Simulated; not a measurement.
Input and command of a plane-wave DFT calculation:

```yaml
crystal:
  lattice:
    - [3.2778494058, -3.7004715487, 0.0]
    - [3.2778494058, 3.7004715487, 0.0]
    - [0.0, 0.0, 3.72527337]
  atoms:
    - { symbol: Al, position: [0.5, 0.5, 0.0] }
    - { symbol: Al, position: [0.77873701, 0.22126299, 0.5] }
    - { symbol: Al, position: [0.22126299, 0.77873701, 0.5] }
    - { symbol: Ni, position: [0.0, 0.0, 0.0] }
    - { symbol: Ni, position: [0.0, 0.5, 0.0] }
    - { symbol: Ni, position: [0.5, 0.0, 0.0] }
    - { symbol: Ni, position: [0.27589205, 0.27589205, 0.5] }
    - { symbol: Ni, position: [0.72410795, 0.72410795, 0.5] }
basis:
  ecutwfc: 420
kpoints:
  mp_grid: { grid: [8, 8, 10] }
hamiltonian:
  xc: pbe
scf:
  occupations: { method: cold, width: 0.2 }
output:
  forces: true
  stress: true
  eigenvalues: true
```

```bash
dft run input.yaml --threads 2 --pin off --max-ram 5120MiB --backend cpu --events-out ev --progress --plain --runs-dir out
```

Processor: Intel(R) Xeon(R) Processor @ 2.50GHz (Skylake/Cascade Lake), 2 threads, on a host shared with other jobs.

Q: How long does it run, and how much memory does it take?

A: About 40 s on 2 threads of Intel(R) Xeon(R) Processor @ 2.50GHz (Skylake/Cascade Lake) (shared host), peak memory 0.74 GiB. It solves 60 bands at 126 k points (the mesh reduced by symmetry) with about 1775 plane waves, in 7 SCF iterations.
